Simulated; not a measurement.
# What DFT gives for NaSr₄B₃N₆

```xyz
14
Lattice="-3.7800 3.7800 3.7800 3.7800 -3.7800 3.7800 3.7800 3.7800 -3.7800" Properties=species:S:1:pos:R:3 pbc="T T T"
B     3.7800    0.0000    0.0000
B     0.0000    3.7800    0.0000
B     0.0000    0.0000    3.7800
N     2.4570    0.0000    0.0000
N     0.0000    2.4570    0.0000
N     5.1030    0.0000    0.0000
N     0.0000    5.1030    0.0000
N     0.0000    0.0000    2.4570
N     0.0000    0.0000    5.1030
Na    0.0000    0.0000    0.0000
Sr    1.8900    1.8900    1.8900
Sr   -1.8900    1.8900    1.8900
Sr    1.8900    1.8900   -1.8900
Sr    1.8900   -1.8900    1.8900
```

Method: PBE, no spin polarisation; PAW, plane waves to 420 eV, 5×5×5 Γ-centred mesh, fermi-dirac occupations (width 0.1 eV), atoms fixed.

What does the stress say?

The pressure is 2.7 GPa (compression positive), so with the atoms held at these fractions the cell would first expand; the forces are large, so a full relaxation may end otherwise.

What is the formation energy?

-1.04 eV an atom against the elements' usual phases (free molecules for gases, crystals otherwise, with no correction for O₂ or N₂), so it is bound against them; other compounds may still compete. Relaxing would lower it.

Where is the largest force?

The largest is on N6 (and as large on other atoms): 1.45 eV/Å, components (1.45, 0.00, 0.00). It makes 180° with the line to a nearest neighbour, B1 at 1.32 Å, pointing away from it.

What is the band gap?

The gap is 2.03 eV, indirect (the least direct gap found is 2.85 eV). A semilocal functional usually gives too small a gap.

Give the Bader charges.

Bader charges in e: Na +0.84, Sr +1.51, B +2.02, N -2.16. In the mean B gives up most and N takes most.

What is the character of the valence top and the conduction bottom?

Within 0.7 eV of the edges, the states project mainly on N p (92 %) below the gap and on Sr s (61 %) and N s (17 %) above it.

Origin: a database entry at a rescaled volume.

Time and hardware: the run behind this (14 atoms in its input) took 2.3 min of wall time on one thread (processor not recorded). The program was a development build.
